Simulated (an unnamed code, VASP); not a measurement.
# Two plane-wave programs on CdS

```
Cd S
1.0
     2.15558   -3.70394    0.00000
     2.15558    3.70394    0.00000
     0.00000    0.00000    6.88455
Cd S
2 2
Direct
  0.84331 0.15669 0.00004
  0.15669 0.84331 0.50004
  0.18125 0.81875 0.87496
  0.81875 0.18125 0.37496
```

Alike in both runs: task single point; functional PBEsol; k mesh 6 × 6 × 4; occupations gaussian, width 0.1 eV; no spin polarisation.

|  | VASP | unnamed code |
| --- | --- | --- |
| version | VASP 6.6.1 | unnamed code |
| potentials or method | VASP PAW PBE potentials, release 64 (Cd, S) | scalar-relativistic, plane waves, PAW |
| plane-wave cutoff (eV) | 520 | 420 |
| valence electrons in the cell | 36 | 52 |

|  | VASP | unnamed code | unnamed code less VASP |
| --- | --- | --- | --- |
| gap on the k mesh at the Fermi level (eV) | 0.86 | 0.86 | 0.000 |
| least direct gap on the mesh (eV) | 0.86 | 0.86 | 0.000 |
| pressure (GPa) | -4.9 | -5.1 | -0.26 |
| largest component of the traceless stress (GPa) | 0.82 | 0.79 | -0.027 |
| rms of the force components (eV/Å) | 0.099 | 0.097 | -0.0019 |

Atom by atom the forces differ by 0.003 eV/Å (rms over components). The two sets of potentials don't hold the same shells in valence.

Caveats: the PAW data sets were made with another functional, which shifts forces and pressure a little (VASP).
